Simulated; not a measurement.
# WN₂: a normal mode against strain

A grid of calculations on WN₂ (P6_3/mmc, No. 194; 6 atoms in the cell), to see where the energy is lowest and how it rises around there.

Computed with an electronic-structure code (DFT LDA, scalar-relativistic, plane waves, PAW, unless a step's input says otherwise).

## Step 1: The starting structure

It takes space group P6_3/mmc (No. 194, hexagonal). The conventional cell has a = 2.884 Å, b = 2.884 Å, c = 7.697 Å, α = 90.00°, β = 90.00°, γ = 120.00°. W (site symmetry -6m2) has 6 N at 2.07 Å in its first shell of neighbours. N (site symmetry 3m) is surrounded by 1 N at 1.38 Å and 3 W at 2.07 Å.

As a file:

```cif
data_structure
_symmetry_space_group_name_H-M 'P 1'
_symmetry_Int_Tables_number 1
_cell_length_a 2.8839
_cell_length_b 2.8839
_cell_length_c 7.6967
_cell_angle_alpha 90.000
_cell_angle_beta 90.000
_cell_angle_gamma 120.000
_cell_volume 55.44
loop_
_atom_site_label
_atom_site_type_symbol
_atom_site_fract_x
_atom_site_fract_y
_atom_site_fract_z
_atom_site_occupancy
W1 W 0.33333 0.66667 0.75000 1
W2 W 0.66667 0.33333 0.25000 1
N1 N 0.00000 0.00000 0.91021 1
N2 N 0.00000 0.00000 0.08979 1
N3 N 0.00000 0.00000 0.41021 1
N4 N 0.00000 0.00000 0.58979 1
```

It goes back to an entry of the Materials Project, which need not be the stable form.

It is the result of an earlier relaxation at this level (volume 9.24 Å³/atom; gap on the mesh: 1.42 eV).

## Step 2: Setting up the map

The energy is mapped over a normal mode and a strain (zone-centre modes of the cell shown) (x along [1 0 0], y along [1 2 0], z along [0 0 1] of the conventional cell).

The axes are (1) amplitude of mode 4 (125 cm⁻¹), largest displacement in the unstrained cell: 7 values from −0.142 Å; (2) strain +e along z and -e/2 along x and y: 7 values from −7.00 %.

Nothing else is relaxed (the pattern is fixed in fractional coordinates). Energies count from the relaxed high-symmetry cell. Points are written as (first, second).

The modes come from a phonon run on the reference cell, made beforehand.

The patterns, per unit of each coordinate (Å):

| atom | x1 | y1 | z1 |
| --- | --- | --- | --- |
| W1 | 1.000 | 0.000 | 0.000 |
| W2 | -1.000 | 0.000 | 0.000 |
| N3 | 0.657 | 0.000 | 0.000 |
| N4 | -0.657 | 0.000 | 0.000 |
| N5 | -0.657 | 0.000 | 0.000 |
| N6 | 0.657 | 0.000 | 0.000 |

Of the runs on the grid, 7 are shown in the steps below; the others differ only in the two coordinates.

## Step 3: Point (−0.047 Å, −7.00 %)

The input, input.yaml:

```yaml
crystal:
  lattice:
    - [2.9848219543, 0.0, 0.0]
    - [-1.4924109772, 2.5849316382, 0.0]
    - [0.0, 0.0, 7.1579516142]
  atoms:
    - { symbol: W, position: [0.3169318525, 0.6666666667, 0.75] }
    - { symbol: W, position: [0.6830681475, 0.3333333333, 0.25] }
    - { symbol: "N", position: [-0.0107748476, 0.0, 0.9102124405] }
    - { symbol: "N", position: [0.0107748476, 0.0, 0.0897875595] }
    - { symbol: "N", position: [0.0107748476, 0.0, 0.4102124405] }
    - { symbol: "N", position: [-0.0107748476, 0.0, 0.5897875595] }
basis:
  ecutwfc: 520.0
kpoints:
  mp_grid: { grid: [12, 12, 4] }
hamiltonian:
  xc: lda
  pseudopotentials: { kind: paw, paw: { folder: soft_1 } }
scf:
  occupations: { method: gaussian, width: 0.05 }
output:
  forces: true
  stress: true
  eigenvalues: true
```

On the command line:

```console
$ dft run input.yaml --threads 2 --pin off --max-ram 4096MiB --backend cpu --events-out ev --progress --plain --runs-dir out
```

Standard output, cut to the lines that bear on the results:

```text
Warning: <dir> the record states the generating functional pbe (its physics header spells it `PBE`), which answers neither for hamiltonian.xc's functional nor for the lda family's — results may be inconsistent (PPs are generated against a specific XC)
[...]
Warning: RAYON_NUM_THREADS=2 ignored (pool sized by the plan → 2); use --threads N
[...]
Pseudopotentials: kind: paw
Pseudopotential: W, paw, valence charge 14, recommended cutoff 420 eV (normal), <dir>
Pseudopotential: N, paw, valence charge 5, recommended cutoff 420 eV (normal), <dir>
Functional definition: SPW92
[...]
Crystal: 6 atoms, lattice volume = 55.228 Å³
Basis set: ecut = 520 eV, 1539 PW (Γ)
Bands: 30, of which v1, the nominal top of the filled ones, is band 24 counted from 1 (23 counted from 0)
Symmetry: 4 space group operations
Space group: P21/m (ITA 11), of the structure as read, at distance tolerance 3.8e-5 Å
k-points: 222 of 576
[...]
SCF iter   1: F=—  HF=-21760.848844 eV  |F-HF|=—  |Δ(HF+E_count)|=         —  Δρ=1.11e-1  dr2=5.54e0  ethr=3.10e-3  ⟨swp⟩=6.1  Hψ=29328  notcnv=0
[...]
SCF iter   7: F=-21759.056897 eV  HF=-21759.056897 eV  |F-HF|=5.64e-10  |Δ(HF+E_count)|=   7.50e-8  Δρ=6.33e-6  dr2=1.39e-8  ethr=2.08e-10  ⟨swp⟩=10.1  Hψ=31102  notcnv=0
[...]
SCF converged after 7 iterations
Free energy (F): -21759.056897 eV
[...]
E sigma→0 (E₀):  -21759.056897 eV
Fermi energy:    18.725344 eV
[...]
--- Forces (eV/Å), atoms counted from 1 ---
  atom   1  W      0.49294396    -0.01506180     0.00000000
  atom   2  W     -0.49294396     0.01506180     0.00000000
  atom   3  N     -0.11459619     0.00446168    -2.99309717
  atom   4  N      0.11459619    -0.00446168     2.99309717
  atom   5  N      0.11459619    -0.00446168    -2.99309717
  atom   6  N     -0.11459619     0.00446168     2.99309717
[...]
--- Stress (GPa, compression-positive) ---
      -13.484489      -1.417700       0.000000
       -1.417700     -13.476984       0.000000
        0.000000       0.000000      70.691404
  P = ⅓ Tr σ = 14.5766 GPa (145.766 kbar)
--- Band table (eV; the first three rows and the last of 222) ---
[...]
```

Run time: 23 s. Hardware: 2 threads of Arm Neoverse N1, shared host; peak memory 0.59 GiB.

Energy on the map's scale: 1.06 eV.

## Step 4: Grid point (−0.047 Å, 2.33 %)

input.yaml: that of step 3 with these lines changed.

```diff
@@ -2,5 +2,5 @@
   lattice:
-    - [2.9848219543, 0.0, 0.0]
-    - [-1.4924109772, 2.5849316382, 0.0]
-    - [0.0, 0.0, 7.1579516142]
+    - [2.8502886749, 0.0, 0.0]
+    - [-1.4251443375, 2.4684224006, 0.0]
+    - [0.0, 0.0, 7.8760557923]
   atoms:
```

On the command line:

```console
$ dft run input.yaml --threads 2 --pin off --max-ram 4096MiB --backend cpu --events-out ev --progress --plain --runs-dir out
```

Standard output, cut to the lines that bear on the results:

```text
Warning: <dir> the record states the generating functional pbe (its physics header spells it `PBE`), which answers neither for hamiltonian.xc's functional nor for the lda family's — results may be inconsistent (PPs are generated against a specific XC)
[...]
Warning: RAYON_NUM_THREADS=2 ignored (pool sized by the plan → 2); use --threads N
[...]
[... 4 set-up lines as earlier in the session ...]
[...]
Crystal: 6 atoms, lattice volume = 55.414 Å³
Basis set: ecut = 520 eV, 1493 PW (Γ)
Bands: 30, of which v1, the nominal top of the filled ones, is band 24 counted from 1 (23 counted from 0)
[... 2 set-up lines as earlier in the session ...]
k-points: 222 of 576
[...]
SCF iter   1: F=—  HF=-21761.540323 eV  |F-HF|=—  |Δ(HF+E_count)|=         —  Δρ=1.01e-1  dr2=4.08e0  ethr=3.10e-3  ⟨swp⟩=6.0  Hψ=29391  notcnv=0
[...]
SCF iter   7: F=-21759.982281 eV  HF=-21759.982281 eV  |F-HF|=6.08e-10  |Δ(HF+E_count)|=   1.09e-8  Δρ=3.54e-6  dr2=2.27e-9  ethr=2.08e-10  ⟨swp⟩=8.1  Hψ=26900  notcnv=0
[...]
SCF converged after 7 iterations
Free energy (F): -21759.982281 eV
[...]
E sigma→0 (E₀):  -21759.982281 eV
Fermi energy:    18.332427 eV
[...]
--- Forces (eV/Å), atoms counted from 1 ---
  atom   1  W      0.49117656    -0.00855704     0.00000000
  atom   2  W     -0.49117656     0.00855704     0.00000000
  atom   3  N      0.05165126     0.00121438     0.57962036
  atom   4  N     -0.05165126    -0.00121438    -0.57962036
  atom   5  N     -0.05165126    -0.00121438     0.57962036
  atom   6  N      0.05165126     0.00121438    -0.57962036
[...]
--- Stress (GPa, compression-positive) ---
        5.930300      -0.775313       0.000000
       -0.775313       6.019382       0.000000
        0.000000       0.000000     -20.254489
  P = ⅓ Tr σ = -2.7683 GPa (-27.683 kbar)
--- Band table (eV; the first three rows and the last of 222) ---
[...]
```

Run time: 21 s. Hardware: 2 threads of Arm Neoverse N1, shared host; peak memory 0.59 GiB.

That is 0.13 eV from the zero.

## Step 5: Point (−0.047 Å, −2.33 %)

input.yaml: that of step 4 with these lines changed.

```diff
@@ -2,5 +2,5 @@
   lattice:
-    - [2.8502886749, 0.0, 0.0]
-    - [-1.4251443375, 2.4684224006, 0.0]
-    - [0.0, 0.0, 7.8760557923]
+    - [2.9174832175, 0.0, 0.0]
+    - [-1.4587416087, 2.5266145814, 0.0]
+    - [0.0, 0.0, 7.5173885393]
   atoms:
```

On the command line:

```console
$ dft run input.yaml --threads 2 --pin off --max-ram 4096MiB --backend cpu --events-out ev --progress --plain --runs-dir out
```

Standard output, cut to the lines that bear on the results:

```text
[...]
SCF converged after 7 iterations
Free energy (F): -21759.980407 eV
[...]
E sigma→0 (E₀):  -21759.980407 eV
Fermi energy:    18.685067 eV
[...]
--- Forces (eV/Å), atoms counted from 1 ---
  atom   1  W      0.49989253    -0.01144840     0.00000000
  atom   2  W     -0.49989253     0.01144840     0.00000000
  atom   3  N     -0.00752593     0.00264597    -0.72542895
  atom   4  N      0.00752593    -0.00264597     0.72542895
  atom   5  N      0.00752593    -0.00264597    -0.72542895
  atom   6  N     -0.00752593     0.00264597     0.72542895
[...]
--- Stress (GPa, compression-positive) ---
       -5.239913      -1.074834       0.000000
       -1.074834      -5.181199       0.000000
        0.000000       0.000000      21.568963
  P = ⅓ Tr σ = 3.7160 GPa (37.160 kbar)
--- Band table (eV; the first three rows and the last of 222) ---
[...]
```

It took 22 s on 2 threads of Arm Neoverse N1, shared host; peak memory 0.59 GiB.

That is 0.13 eV from the zero.

## Step 6: Grid point (−0.047 Å, 7.00 %)

input.yaml: that of step 5 with these lines changed.

```diff
@@ -2,5 +2,5 @@
   lattice:
-    - [2.9174832175, 0.0, 0.0]
-    - [-1.4587416087, 2.5266145814, 0.0]
-    - [0.0, 0.0, 7.5173885393]
+    - [2.7829499381, 0.0, 0.0]
+    - [-1.391474969, 2.4101053438, 0.0]
+    - [0.0, 0.0, 8.2354927174]
   atoms:
```

On the command line:

```console
$ dft run input.yaml --threads 2 --pin off --max-ram 4096MiB --backend cpu --events-out ev --progress --plain --runs-dir out
```

Standard output, cut to the lines that bear on the results:

```text
Warning: <dir> the record states the generating functional pbe (its physics header spells it `PBE`), which answers neither for hamiltonian.xc's functional nor for the lda family's — results may be inconsistent (PPs are generated against a specific XC)
[...]
Warning: RAYON_NUM_THREADS=2 ignored (pool sized by the plan → 2); use --threads N
[...]
[... 4 set-up lines as earlier in the session ...]
[...]
Crystal: 6 atoms, lattice volume = 55.237 Å³
Basis set: ecut = 520 eV, 1483 PW (Γ)
Bands: 30, of which v1, the nominal top of the filled ones, is band 24 counted from 1 (23 counted from 0)
[... 2 set-up lines as earlier in the session ...]
k-points: 222 of 576
[...]
SCF iter   1: F=—  HF=-21760.718779 eV  |F-HF|=—  |Δ(HF+E_count)|=         —  Δρ=9.72e-2  dr2=3.83e0  ethr=3.10e-3  ⟨swp⟩=6.0  Hψ=29433  notcnv=0
[...]
SCF iter   7: F=-21759.176501 eV  HF=-21759.176501 eV  |F-HF|=1.04e-9  |Δ(HF+E_count)|=   1.39e-8  Δρ=3.29e-6  dr2=2.53e-9  ethr=2.08e-10  ⟨swp⟩=8.9  Hψ=27508  notcnv=0
[...]
SCF converged after 7 iterations
Free energy (F): -21759.176501 eV
[...]
E sigma→0 (E₀):  -21759.176501 eV
Fermi energy:    17.899296 eV
[...]
--- Forces (eV/Å), atoms counted from 1 ---
  atom   1  W      0.46743070    -0.00610061     0.00000000
  atom   2  W     -0.46743070     0.00610061    -0.00000000
  atom   3  N      0.08228892     0.00011405     1.16139482
  atom   4  N     -0.08228892    -0.00011405    -1.16139482
  atom   5  N     -0.08228892    -0.00011405     1.16139482
  atom   6  N      0.08228892     0.00011405    -1.16139482
[...]
--- Stress (GPa, compression-positive) ---
       20.089712      -0.490777      -0.000000
       -0.490777      20.193997      -0.000000
       -0.000000      -0.000000     -56.158063
  P = ⅓ Tr σ = -5.2915 GPa (-52.915 kbar)
--- Band table (eV; the first three rows and the last of 222) ---
[...]
```

It took 23 s on 2 threads of Arm Neoverse N1, shared host; peak memory 0.59 GiB.

On the map this point reads 0.94 eV.

## Step 7: Point (−0.047 Å, 4.67 %)

input.yaml: that of step 6 with these lines changed.

```diff
@@ -2,5 +2,5 @@
   lattice:
-    - [2.7829499381, 0.0, 0.0]
-    - [-1.391474969, 2.4101053438, 0.0]
-    - [0.0, 0.0, 8.2354927174]
+    - [2.8165472093, 0.0, 0.0]
+    - [-1.4082736047, 2.4392014342, 0.0]
+    - [0.0, 0.0, 8.0561590909]
   atoms:
```

On the command line:

```console
$ dft run input.yaml --threads 2 --pin off --max-ram 4096MiB --backend cpu --events-out ev --progress --plain --runs-dir out
```

Standard output, cut to the lines that bear on the results:

```text
[...]
SCF converged after 7 iterations
Free energy (F): -21759.673912 eV
[...]
E sigma→0 (E₀):  -21759.673912 eV
Fermi energy:    18.107889 eV
[...]
--- Forces (eV/Å), atoms counted from 1 ---
  atom   1  W      0.48107948    -0.00727993     0.00000000
  atom   2  W     -0.48107948     0.00727993     0.00000000
  atom   3  N      0.06974871     0.00062171     0.94920255
  atom   4  N     -0.06974871    -0.00062171    -0.94920255
  atom   5  N     -0.06974871    -0.00062171     0.94920255
  atom   6  N      0.06974871     0.00062171    -0.94920255
[...]
--- Stress (GPa, compression-positive) ---
       12.649049      -0.631174       0.000000
       -0.631174      12.747306       0.000000
        0.000000       0.000000     -38.937252
  P = ⅓ Tr σ = -4.5136 GPa (-45.136 kbar)
--- Band table (eV; the first three rows and the last of 222) ---
[...]
```

Wall time 22 s (2 threads of Arm Neoverse N1, shared host); peak memory 0.59 GiB.

Energy on the map's scale: 0.44 eV.

## Step 8: The run at (−0.047 Å, 0.00 %)

input.yaml: that of step 7 with these lines changed.

```diff
@@ -2,5 +2,5 @@
   lattice:
-    - [2.8165472093, 0.0, 0.0]
-    - [-1.4082736047, 2.4392014342, 0.0]
-    - [0.0, 0.0, 8.0561590909]
+    - [2.8838859462, 0.0, 0.0]
+    - [-1.4419429731, 2.497518491, 0.0]
+    - [0.0, 0.0, 7.6967221658]
   atoms:
```

On the command line:

```console
$ dft run input.yaml --threads 2 --pin off --max-ram 4096MiB --backend cpu --events-out ev --progress --plain --runs-dir out
```

Standard output, cut to the lines that bear on the results:

```text
[...]
SCF converged after 7 iterations
Free energy (F): -21760.088169 eV
[...]
E sigma→0 (E₀):  -21760.088169 eV
Fermi energy:    18.560811 eV
[...]
--- Forces (eV/Å), atoms counted from 1 ---
  atom   1  W      0.49746313    -0.00993545     0.00000000
  atom   2  W     -0.49746313     0.00993545     0.00000000
  atom   3  N      0.02658508     0.00188708     0.03097446
  atom   4  N     -0.02658508    -0.00188708    -0.03097446
  atom   5  N     -0.02658508    -0.00188708     0.03097446
  atom   6  N      0.02658508     0.00188708    -0.03097446
[...]
--- Stress (GPa, compression-positive) ---
       -0.020625      -0.922305       0.000000
       -0.922305       0.055508       0.000000
        0.000000       0.000000      -0.157513
  P = ⅓ Tr σ = -0.0409 GPa (-0.409 kbar)
--- Band table (eV; the first three rows and the last of 222) ---
[...]
```

Wall time 21 s (2 threads of Arm Neoverse N1, shared host); peak memory 0.59 GiB.

Energy on the map's scale: 0.025 eV.

## Step 9: The run at (−0.047 Å, −4.67 %)

input.yaml: that of step 8 with these lines changed.

```diff
@@ -2,5 +2,5 @@
   lattice:
-    - [2.8838859462, 0.0, 0.0]
-    - [-1.4419429731, 2.497518491, 0.0]
-    - [0.0, 0.0, 7.6967221658]
+    - [2.951224683, 0.0, 0.0]
+    - [-1.4756123415, 2.5558355478, 0.0]
+    - [0.0, 0.0, 7.3372852407]
   atoms:
@@ -25 +25,5 @@
   eigenvalues: true
+  write_density: true
+  write_potential: true
+  elf: true
+  volumetric_format: npy
```

On the command line:

```console
$ dft run input.yaml --threads 2 --pin off --max-ram 4096MiB --backend cpu --events-out ev --progress --plain --runs-dir out
```

Standard output, cut to the lines that bear on the results:

```text
Warning: <dir> the record states the generating functional pbe (its physics header spells it `PBE`), which answers neither for hamiltonian.xc's functional nor for the lda family's — results may be inconsistent (PPs are generated against a specific XC)
[...]
Warning: RAYON_NUM_THREADS=2 ignored (pool sized by the plan → 2); use --threads N
[...]
[... 4 set-up lines as earlier in the session ...]
[...]
Crystal: 6 atoms, lattice volume = 55.344 Å³
Basis set: ecut = 520 eV, 1515 PW (Γ)
Bands: 30, of which v1, the nominal top of the filled ones, is band 24 counted from 1 (23 counted from 0)
[... 2 set-up lines as earlier in the session ...]
k-points: 222 of 576
[...]
SCF iter   1: F=—  HF=-21761.344935 eV  |F-HF|=—  |Δ(HF+E_count)|=         —  Δρ=1.08e-1  dr2=5.05e0  ethr=3.10e-3  ⟨swp⟩=6.1  Hψ=29271  notcnv=0
[...]
SCF iter   7: F=-21759.641722 eV  HF=-21759.641722 eV  |F-HF|=1.67e-9  |Δ(HF+E_count)|=   2.08e-7  Δρ=5.67e-6  dr2=1.05e-8  ethr=2.08e-10  ⟨swp⟩=14.9  Hψ=49019  notcnv=0
[...]
SCF converged after 7 iterations
Free energy (F): -21759.641722 eV
[...]
E sigma→0 (E₀):  -21759.641722 eV
Fermi energy:    18.714794 eV
[...]
--- Forces (eV/Å), atoms counted from 1 ---
  atom   1  W      0.49839766    -0.01314340    -0.00000000
  atom   2  W     -0.49839766     0.01314340     0.00000000
  atom   3  N     -0.05353620     0.00350241    -1.72485133
  atom   4  N      0.05353620    -0.00350241     1.72485133
  atom   5  N      0.05353620    -0.00350241    -1.72485133
  atom   6  N     -0.05353620     0.00350241     1.72485133
[...]
--- Stress (GPa, compression-positive) ---
       -9.744710      -1.237886      -0.000000
       -1.237886      -9.708678       0.000000
       -0.000000       0.000000      45.190084
  P = ⅓ Tr σ = 8.5789 GPa (85.789 kbar)
--- Band table (eV; the first three rows and the last of 222) ---
[...]
```

Run time: 29 s. Hardware: 2 threads of Arm Neoverse N1, shared host; peak memory 0.58 GiB.

Density in a lattice plane of the grid's cell (edges 2.95 and 7.34 Å, at 0.000 of the third edge), which holds N.

Values in e/Å³, 12 rows by 6 columns:
```
3.29 2.12 0.37 0.18 0.46 2.53
1.81 1.05 0.51 0.47 0.51 1.14
0.35 0.39 0.77 1.24 0.64 0.36
1.80 1.05 0.51 0.47 0.51 1.15
3.33 2.09 0.37 0.18 0.45 2.49
2.78 1.18 0.22 0.09 0.22 1.18
3.33 2.49 0.45 0.18 0.37 2.09
1.80 1.15 0.51 0.47 0.51 1.05
0.35 0.36 0.64 1.24 0.77 0.39
1.81 1.14 0.51 0.47 0.51 1.05
3.29 2.53 0.46 0.18 0.37 2.12
2.64 1.14 0.21 0.09 0.21 1.14
```
Columns run along the first of these edges and rows up along the second, over one cell in 6 and 12 even steps from the bottom left corner. Atoms in the plane (fractional): N at (0.99, 0.91), N at (0.01, 0.09), N at (0.01, 0.41), N at (0.99, 0.59).

ELF in the same plane.

Ten even steps from '0' (0.03) to '9' (0.88):
```
3574102575
0597213894
6884101597
5532232235
1112454111
5532232235
6894101598
0597213894
3674102575
9852000258
3575201476
0498312795
6895101498
5532232235
1111454211
5532232235
6795101488
0498312795
3575201475
9852000258
```
Columns run along the first of these edges and rows up along the second, over one cell in 10 and 20 even steps from the bottom left corner. Atoms in the plane (fractional): N at (0.99, 0.91), N at (0.01, 0.09), N at (0.01, 0.41), N at (0.99, 0.59).

Both are smooth fields of the valence electrons: close to the nuclei they are not physical.

Maxima of ELF outside the ion cores: 0.88 on the N–N line, 0.7 Å from N; 0.87 on the N–W line, 0.7 Å from N; 0.86 in the shell around N, 0.6 Å from N.

That is 0.47 eV from the zero.

## Step 10: All points together

28 points were computed, 21 more follow by symmetry. Energies in eV, from the relaxed high-symmetry cell:

```csv
"strain +e along z and -e/2 along x and y (%) ↓, amplitude of mode 4 (125 cm⁻¹), largest displacement in the unstrained cell (Å) →",−0.142,−0.095,−0.047,0.000,0.047,0.095,0.142
7.00,1.15,1.02,0.94,0.91,0.94,1.02,1.15
4.67,0.65,0.52,0.44,0.41,0.44,0.52,0.65
2.33,0.34,0.21,0.13,0.10,0.13,0.21,0.34
0.00,0.23,0.10,0.03,0.00,0.03,0.10,0.23
−2.33,0.32,0.20,0.13,0.11,0.13,0.20,0.32
−4.67,0.64,0.53,0.47,0.45,0.47,0.53,0.64
−7.00,1.20,1.11,1.06,1.04,1.06,1.11,1.20
```

The largest force on an atom (eV/Å) at each point:

```csv
"strain +e along z and -e/2 along x and y (%) ↓, amplitude of mode 4 (125 cm⁻¹), largest displacement in the unstrained cell (Å) →",−0.142,−0.095,−0.047,0.000,0.047,0.095,0.142
7.00,1.40,1.19,1.16,1.15,1.16,1.19,1.40
4.67,1.44,1.00,0.95,0.94,0.95,1.00,1.44
2.33,1.47,0.98,0.58,0.56,0.58,0.98,1.47
0.00,1.49,1.00,0.50,0.00,0.50,1.00,1.49
−2.33,1.50,1.00,0.72,0.77,0.72,1.00,1.50
−4.67,1.50,1.55,1.73,1.78,1.73,1.55,1.50
−7.00,2.41,2.77,3.00,3.07,3.00,2.77,2.41
```

## Step 11: What came out

| quantity | value |
| --- | --- |
| lowest point | (0.000 Å, 0.00 %), 0.00 eV |
| highest computed point | (−0.142 Å, −7.00 %), 1.20 eV above the lowest |
| largest force on an atom (eV/Å) | 0.00 at (0.000 Å, 0.00 %) to 3.07 at (0.000 Å, −7.00 %); 0.00 at the lowest point |
| time for all points | 8.8 min on 2 threads, shared host |

In words: The lowest computed point is at (0.000 Å, 0.00 %), which is the relaxed high-symmetry cell itself. The grid shows no well of another kind. The highest computed point, (−0.142 Å, −7.00 %), lies 1.20 eV above the lowest. Round the minimum the two coordinates are nearly uncoupled. A rigid map gives upper bounds: relaxing the other coordinates can only lower a point. Spin-orbit coupling is left out, which matters for the bands of W.
